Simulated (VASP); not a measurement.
# EuO (k07) (Fm-3m) in VASP: notebook

EuO (k07) is run at these levels: PBE; tasks: single point.

Program: VASP 6.6.1. These are calculated values, not measurements. Logs are shortened: lines on timing, memory, paths and dates and some standing lists are left out, and cuts for length are marked.

**The experiment to reproduce.**

From a printed reference work, monograph, for a bulk crystal of EuO at 300 K: band gap 1.115 eV (optical).

The results are compared with them further down.

### Step 1. The cell of the first run

The structure is cubic, space group Fm-3m (No. 225). Conventional cell: a = 5.062 Å, b = 5.062 Å, c = 5.062 Å, α = 90.00°, β = 90.00°, γ = 90.00°. Eu (site symmetry m-3m) has 6 O at 2.53 Å within 3.3 Å. Within 3.3 Å of O (site symmetry m-3m) lie 6 Eu at 2.53 Å.

### Step 2. Single point, PBE, collinear spin, ferromagnetic start

INCAR

```
SYSTEM = EuO
PREC = Accurate ; ENCUT = 600
EDIFF = 1E-6 ; ISMEAR = 0
SIGMA = 0.1 ; LREAL = .FALSE.
LASPH = .TRUE. ; NELM = 200
ALGO = Normal ; ISIF = 2
LWAVE = .FALSE. ; LCHARG = .TRUE.
ISPIN = 2 ; MAGMOM = 7.28 0
LORBIT = 11 ; LMAXMIX = 6
GGA = PE ; LELF = .TRUE.
LVHAR = .TRUE. ; NBANDS = 22
GGA_COMPAT = .FALSE.
```

KPOINTS

```
regular mesh
0
G
  20 20 20
  0 0 0
```

POSCAR

```
EuO
1.0
    0.0000000000      2.5308229520      2.5308229520
    2.5308229520      0.0000000000      2.5308229520
    2.5308229520      2.5308229520      0.0000000000
Eu O
1 1
Direct
    0.0000000000      0.0000000000      0.0000000000
    0.5000000000      0.5000000000      0.5000000000
```

Potentials or basis: VASP PAW PBE potentials, release 64 (Eu, O).

The run is started by

```console
$ cat potpaw_PBE.64/Eu/POTCAR potpaw_PBE.64/O/POTCAR > POTCAR
$ mpirun -np 1 vasp_std > vasp.out
```

OUTCAR:

```text
SYSTEM = EuO
   PREC = Accurate
   ENCUT = 600
   EDIFF = 1E-6
   ISMEAR = 0
   LREAL = .FALSE.
   LASPH = .TRUE.
   NELM = 200
   ISIF = 2
   ISPIN = 2
   LORBIT = 11
   GGA = PE

 ion  position               nearest neighbor table
   1  0.000  0.000  0.000-   2 2.53   2 2.53   2 2.53   2 2.53   2 2.53   2 2.53
   2  0.500  0.500  0.500-   1 2.53   1 2.53   1 2.53   1 2.53   1 2.53   1 2.53

  LATTYP: Found a face centered cubic cell.
 ALAT       =     5.0616459040

  Lattice vectors:

 A1 = (   0.0000000000,   2.5308229520,   2.5308229520)
 A2 = (   2.5308229520,   0.0000000000,   2.5308229520)
 A3 = (   2.5308229520,   2.5308229520,   0.0000000000)

Analysis of symmetry for initial positions (statically):
=====================================================================
 Subroutine PRICEL returns:
 Original cell was already a primitive cell.

 Routine SETGRP: Setting up the symmetry group for a
 face centered cubic supercell.

 Subroutine GETGRP returns: Found 48 space group operations
 (whereof 48 operations were pure point group operations)
 out of a pool of 48 trial point group operations.

The static configuration has the point symmetry O_h .

Analysis of symmetry for dynamics (positions and initial velocities):
=====================================================================
 Subroutine PRICEL returns:
 Original cell was already a primitive cell.

 Routine SETGRP: Setting up the symmetry group for a
 face centered cubic supercell.

 Subroutine GETGRP returns: Found 48 space group operations
 (whereof 48 operations were pure point group operations)
 out of a pool of 48 trial point group operations.

The dynamic configuration has the point symmetry O_h .

Analysis of structural, dynamic, and magnetic symmetry:
=====================================================================
 Subroutine PRICEL returns:
 Original cell was already a primitive cell.

 Routine SETGRP: Setting up the symmetry group for a
 face centered cubic supercell.

 Subroutine GETGRP returns: Found 48 space group operations
 (whereof 48 operations were pure point group operations)
 out of a pool of 48 trial point group operations.

The overall configuration has the point symmetry O_h .

 Subroutine INISYM returns: Found 48 space group operations
 (whereof 48 operations are pure point group operations),
 and found     1 'primitive' translations

----------------------------------------------------------------------------------------

                                     Primitive cell

  volume of cell :      32.4202

  direct lattice vectors                    reciprocal lattice vectors
     0.000000000  2.530822952  2.530822952    -0.197564195  0.197564195  0.197564195
     2.530822952  0.000000000  2.530822952     0.197564195 -0.197564195  0.197564195
     2.530822952  2.530822952  0.000000000     0.197564195  0.197564195 -0.197564195

  length of vectors
     3.579124143  3.579124143  3.579124143     0.342191224  0.342191224  0.342191224

  position of ions in fractional coordinates (direct lattice)
     0.000000000  0.000000000  0.000000000
     0.500000000  0.500000000  0.500000000

  ion indices of the primitive-cell ions
   primitive index   ion index
                 1           1
                 2           2

----------------------------------------------------------------------------------------

 KPOINTS: regular mesh

Automatic generation of k-mesh.
 Grid dimensions read from file:
 generate k-points for:   20   20   20

 Generating k-lattice:

  Cartesian coordinates                     Fractional coordinates (reciprocal lattice)
    -0.009878210  0.009878210  0.009878210     0.050000000  0.000000000  0.000000000
     0.009878210 -0.009878210  0.009878210     0.000000000  0.050000000  0.000000000
     0.009878210  0.009878210 -0.009878210     0.000000000  0.000000000  0.050000000

  Length of vectors
     0.017109561  0.017109561  0.017109561

  Shift w.r.t. Gamma in fractional coordinates (k-lattice)
     0.000000000  0.000000000  0.000000000

 Subroutine IBZKPT returns following result:
 ===========================================

 Found    256 irreducible k-points:

 Following reciprocal coordinates:
            Coordinates               Weight
  0.000000  0.000000  0.000000      1.000000
  0.050000  0.000000  0.000000      8.000000
  0.100000  0.000000  0.000000      8.000000
  0.150000  0.000000  0.000000      8.000000
  0.200000  0.000000  0.000000      8.000000
  0.250000  0.000000  0.000000      8.000000
[... 16 lines left out ...]
 -0.400000  0.050000  0.000000     24.000000
 -0.350000  0.050000  0.000000     24.000000
 [... further k-points ...]
   k-points           NKPTS =    256   k-points in BZ     NKDIM =    256   number of bands    NBANDS=     22
   number of dos      NEDOS =    301   number of ions     NIONS =      2
   total plane-waves  NPLWV =  27000
   dimension x,y,z NGX =    30 NGY =   30 NGZ =   30
   dimension x,y,z NGXF=    60 NGYF=   60 NGZF=   60
   ions per type =               1   1
   NGX,Y,Z   is equivalent  to a cutoff of  13.93, 13.93, 13.93 a.u.
   NGXF,Y,Z  is equivalent  to a cutoff of  27.87, 27.87, 27.87 a.u.
 SYSTEM =  EuO
   PREC   = accura    normal or accurate (medium, high low for compatibility)
   ISTART =      0    job   : 0-new  1-cont  2-samecut
   ICHARG =      2    charge: 1-file 2-atom 10-const
   ISPIN  =      2    spin polarized calculation?
   LNONCOLLINEAR =      F non collinear calculations
   LSORBIT =      F    spin-orbit coupling
   LASPH  =      T    aspherical Exc in radial PAW
   ENCUT  =  600.0 eV  44.10 Ry    6.64 a.u.   7.15  7.15  7.15*2*pi/ulx,y,z
   NELM   =    200;   NELMIN=  2; NELMDL= -5     # of ELM steps
   EDIFF  = 0.1E-05   stopping-criterion for ELM
   LREAL  =      F    real-space projection
   EDIFFG = 0.1E-04   stopping-criterion for IOM
   NSW    =      0    number of steps for IOM
   IBRION =     -1    ionic relax: 0-MD 1-quasi-New 2-CG
   NFREE  =      0    steps in history (QN), initial steepest desc. (CG)
   ISIF   =      2    stress and relaxation
   ISYM   =      2    0-nonsym 1-usesym 2-fastsym
   POTIM  = 0.5000    time-step for ionic-motion
   TEBEG  =    0.0;   TEEND  =   0.0 temperature during run
   PSTRESS=    0.0 pullay stress
   NELECT =      23.0000    total number of electrons
   NUPDOWN=      -1.0000    fix difference up-down
   EMIN   =  10.00;   EMAX   =-10.00  energy-range for DOS
   EFERMI =   0.00;   METHOD = LEGACY
   ISMEAR =     0;   SIGMA  =   0.10  broadening in eV -4-tet -1-fermi 0-gaus
   EFERMI_NEDOS =   21; number of points for ismear=-14 and -15
   IALGO  =     38    algorithm
   IMIX   =      4    mixing-type and parameters
     AMIX     =   0.40;   BMIX     =  1.00
     AMIX_MAG =   1.60;   BMIX_MAG =  1.00
  volume/ion in A,a.u.               =      16.21       109.39
  Fermi-wavevector in a.u.,A,eV,Ry     =   1.460088  2.759166 29.005673  2.131857
  Thomas-Fermi vector in A             =   2.576579
   LORBIT       =     11    0 simple, 1 ext, 2 COOP (PROOUT), +10 PAW based schemes
   GGA     = PE    functional components
   LHFCALC =     F    Hartree Fock is set to
   AEXX    =    0.0000 exact exchange contribution
   IVDW    =     0    specifies the selected vdW correction
   LEPSILON=     F    determine dielectric tensor
   LRPA    =     F    only Hartree local field effects (RPA)
 spin polarized calculation
 Gauss-broadening in eV      SIGMA  =   0.10
  energy-cutoff  :      600.00
  volume of cell :       32.42
 maximum number of plane-waves:      1106
 NGX is ok and might be reduce to    30
   NGX = 15   NGY = 15   NGZ = 15

 number of electron      23.0000000 magnetization       6.9441541

 Free energy of the ion-electron system (eV)
  ---------------------------------------------------
  ext. energy  EPLUGINS =         0.00000000
  ---------------------------------------------------
  free energy    TOTEN  =       -22.04536565 eV

  energy without entropy =      -22.03886590  energy(sigma->0) =      -22.04211578

 E-fermi :   5.0205     XC(G=0): -11.1302

 val. band max:        5.0150466854   @ k =   0.5000   0.4500   0.0500
 cond. band min:       5.0232426623   @ k =   0.1000   0.0500   0.0000
 fundamental gap:      0.0081959769
 Fermi energy:         5.0205359366

 spin component 1

 k-point     1 :       0.0000    0.0000    0.0000
  band No.  band energies     occupation
      1     -36.5024      1.00000
      2     -14.8397      1.00000
      3     -14.8397      1.00000
      4     -14.8397      1.00000
      5     -13.9065      1.00000
      6       1.0000      1.00000
[... 14 lines left out ...]
     21       8.9611      0.00000
     22      14.2400      0.00000

 k-point     2 :       0.0500    0.0000    0.0000
  band No.  band energies     occupation
      1     -36.4996      1.00000
      2     -14.9637      1.00000
      3     -14.8422      1.00000
      4     -14.8422      1.00000
      5     -13.7896      1.00000
      6       0.9102      1.00000
[... 14 lines left out ...]
     21       9.0485      0.00000
     22      14.3981      0.00000

 k-point     3 :       0.1000    0.0000    0.0000
  band No.  band energies     occupation
      1     -36.4916      1.00000
      2     -15.2307      1.00000
      3     -14.8493      1.00000
      4     -14.8493      1.00000
      5     -13.5430      1.00000
      6       0.6726      1.00000
[... 14 lines left out ...]
     21       9.2984      0.00000
     22      14.8522      0.00000
[... 476 lines left out ...]
 k-point    23 :      -0.4000    0.0500    0.0000
  band No.  band energies     occupation
      1     -36.3944      1.00000
      2     -16.7226      1.00000
      3     -14.9646      1.00000
      4     -14.9273      1.00000
      5     -12.3037      1.00000
      6      -1.1383      1.00000
[... 14 lines left out ...]
     21      12.5830      0.00000
     22      16.4376      0.00000

 k-point    24 :      -0.3500    0.0500    0.0000
  band No.  band energies     occupation
      1     -36.4057      1.00000
      2     -16.5976      1.00000
      3     -14.9596      1.00000
      4     -14.9124      1.00000
      5     -12.3967      1.00000
      6      -0.9782      1.00000
[... 14 lines left out ...]
     21      12.1302      0.00000
     22      17.0291      0.00000

 [... further k-points ...]

 spin component 2

 k-point     1 :       0.0000    0.0000    0.0000
  band No.  band energies     occupation
      1     -33.4677      1.00000
      2     -13.9759      1.00000
      3     -12.5491      1.00000
      4     -12.5491      1.00000
      5     -12.5491      1.00000
      6       1.0896      1.00000
[... 14 lines left out ...]
     21      10.0877      0.00000
     22      16.2075      0.00000

 k-point     2 :       0.0500    0.0000    0.0000
  band No.  band energies     occupation
      1     -33.4642      1.00000
      2     -14.0536      1.00000
      3     -12.5516      1.00000
      4     -12.5516      1.00000
      5     -12.4826      1.00000
      6       1.0143      1.00000
[... 14 lines left out ...]
     21      10.2007      0.00000
     22      16.3416      0.00000

 k-point     3 :       0.1000    0.0000    0.0000
  band No.  band energies     occupation
      1     -33.4539      1.00000
      2     -14.2486      1.00000
      3     -12.5591      1.00000
      4     -12.5591      1.00000
      5     -12.3201      1.00000
      6       0.8105      1.00000
[... 14 lines left out ...]
     21      10.4763      0.00000
     22      16.7343      0.00000
[... 476 lines left out ...]
 k-point    23 :      -0.4000    0.0500    0.0000
  band No.  band energies     occupation
      1     -33.3286      1.00000
      2     -15.5934      1.00000
      3     -12.6868      1.00000
      4     -12.6380      1.00000
      5     -11.3676      1.00000
      6      -0.8316      1.00000
[... 14 lines left out ...]
     21      13.8304      0.00000
     22      17.8894      0.00000

 k-point    24 :      -0.3500    0.0500    0.0000
  band No.  band energies     occupation
      1     -33.3432      1.00000
      2     -15.4735      1.00000
      3     -12.6833      1.00000
      4     -12.6211      1.00000
      5     -11.4388      1.00000
      6      -0.6878      1.00000
[... 14 lines left out ...]
     21      13.2908      0.00000
     22      18.5541      0.00000

 [... further k-points ...]
[... 5 lines left out ...]
  --------------------------------------------------------------------------------------
  -------------------------------------------------------------------------------------
  Total       -0.0410212     -0.0410212     -0.0410212      0.0000000      0.0000000     -0.0000000
  in kB       -2.0272325     -2.0272325     -2.0272325      0.0000000      0.0000000     -0.0000000
  external PRESSURE =      -2.0272325 kB  Pullay stress =       0.0000000 kB

 VOLUME and BASIS-vectors are now :
 -----------------------------------------------------------------------------
  energy-cutoff  :      600.00
  volume of cell :       32.42
      direct lattice vectors                 reciprocal lattice vectors
     0.000000000  2.530822952  2.530822952    -0.197564195  0.197564195  0.197564195
     2.530822952  0.000000000  2.530822952     0.197564195 -0.197564195  0.197564195
     2.530822952  2.530822952  0.000000000     0.197564195  0.197564195 -0.197564195

 POSITION                                       TOTAL-FORCE (eV/Angst)
 -----------------------------------------------------------------------------------
      0.00000      0.00000      0.00000         0.000000     -0.000000     -0.000000
      2.53082      2.53082      2.53082        -0.000000      0.000000      0.000000
 -----------------------------------------------------------------------------------
    total drift:                                0.000000      0.000000      0.000000

  FREE ENERGIE OF THE ION-ELECTRON SYSTEM (eV)
  ---------------------------------------------------
  free  energy   TOTEN  =       -22.0453656491 eV

  energy  without entropy=      -22.0388659027  energy(sigma->0) =      -22.04211578

 total charge

# of ion       s       p       d       f       tot
--------------------------------------------------
    1        2.033   5.768   0.428   6.599  14.828
    2        1.552   3.411   0.000   0.000   4.963
--------------------------------------------------
tot          3.585   9.179   0.428   6.599  19.791

 magnetization (x)

# of ion       s       p       d       f       tot
--------------------------------------------------
    1       -0.012  -0.105   0.149   6.541   6.573
    2       -0.004  -0.092   0.000   0.000  -0.096
--------------------------------------------------
tot         -0.017  -0.197   0.149   6.541   6.476
```

It took 4.7 min on 1 thread of Intel Xeon 6975P-C (Granite Rapids), shared host; peak memory 0.49 GiB.

What came out:

| Item | Value |
| --- | --- |
| Free energy | -22.0454 eV |
| Pressure | -0.2 GPa |
| Net moment | 6.94 μB per cell |
| Site moments | Eu +6.57; O -0.10 μB |
| Valence electrons inside the program's atomic spheres | Eu 14.83; O 4.96 |

Caveat: spin-orbit coupling is left out, which moves the levels of the heavy elements; a cell with one magnetic atom can't hold antiferromagnetic order, which such compounds often take; without U or exact exchange the f levels are misplaced, which can close gaps and shift moments and volumes.

### Step 3. Single point, PBE, collinear spin, ferromagnetic start

This run uses another cell than the first one, of 17.01 Å³/atom, 1.050 times its volume.

INCAR

```
PREC = Accurate ; ENCUT = 600
EDIFF = 1E-6 ; ISMEAR = 0
SIGMA = 0.1 ; LREAL = False
LASPH = True ; NELM = 200
ALGO = Normal ; ISIF = 2
LWAVE = False ; LCHARG = False
ISPIN = 2 ; MAGMOM = 7 0
LORBIT = 11 ; LMAXMIX = 6
GGA = PE ; NBANDS = 22
GGA_COMPAT = False
```

KPOINTS

```
regular mesh
0
Gamma
  6 6 6
```

POSCAR

```
EuO
1.0
    0.0000000000      2.5719500000      2.5719500000
    2.5719500000      0.0000000000      2.5719500000
    2.5719500000      2.5719500000      0.0000000000
Eu O
1 1
Direct
    0.0000000000      0.0000000000      0.0000000000
    0.5000000000      0.5000000000      0.5000000000
```

Potentials or basis: VASP PAW PBE potentials, release 64 (Eu, O).

The run is started by

```console
$ cat potpaw_PBE.64/Eu/POTCAR potpaw_PBE.64/O/POTCAR > POTCAR
$ mpirun -np 1 vasp_std > vasp.out
```

Wall time 24 s (1 thread of Intel Xeon 6975P-C (Granite Rapids), shared host); peak memory 0.21 GiB.

The run converged. Its results:

```yaml
Free_energy: -22.0254 eV
Pressure: -4.5 GPa
Band_gap_on_the_k_mesh: zero (filled and empty bands overlap)
Net_moment: 6.97 μB per cell
Site_moments: Eu +6.59; O -0.10 μB
Valence_electrons_inside_the_program's_atomic_spheres: Eu 14.80; O 4.94
```

Levels at points of the mesh, in eV from the Fermi level:
Spin up:
| k point | band 11 | band 12 | band 13 | band 14 | band 15 | band 16 | band 17 | band 18 | band 19 | band 20 |
| --- | --- | --- | --- | --- | --- | --- | --- | --- | --- | --- |
| (0.00, 0.00, 0.00) | -0.25 | -0.25 | -0.25 | 0.05 | 0.05 | 0.05 | 1.61 | 1.61 | 1.61 | 3.85 |
| (0.50, 0.00, 0.00) | -0.50 | -0.29 | -0.29 | -0.28 | -0.25 | 2.22 | 4.33 | 4.33 | 4.70 | 7.59 |
| (0.50, 0.50, 0.00) | -0.41 | -0.38 | -0.38 | -0.30 | -0.06 | -0.06 | 3.38 | 5.70 | 6.55 | 6.55 |
Spin down:
```csv
k point,band 6,band 7,band 8,band 9,band 10,band 11
"(0.00, 0.00, 0.00)",-3.81,-3.81,-3.81,0.65,2.73,2.73
"(0.50, 0.00, 0.00)",-5.79,-4.86,-4.86,3.04,3.68,4.14
"(0.50, 0.50, 0.00)",-3.85,-3.76,-3.76,-0.23,4.16,4.26
```

Caveat: spin-orbit coupling is left out, which moves the levels of the heavy elements; a cell with one magnetic atom can't hold antiferromagnetic order, which such compounds often take; without U or exact exchange the f levels are misplaced, which can close gaps and shift moments and volumes.

### Step 4. Comparison with measurements

Step 2. Measured gap of EuO: 1.115 eV (optical; 300 K; a printed reference work, monograph). This calculation gives 0.00 eV (-1.11 eV). So large a miss can be the level of theory's own, or it may mean another phase, state or a wrong row. Spin-orbit coupling on Eu is left out. The value is that of PBE on a finite k mesh, which can miss the band edges, without temperature or zero-point motion. Semilocal functionals fall short of measured gaps as a rule. The run's magnetic order (collinear spin, ferromagnetic start) needn't be the measured crystal's.
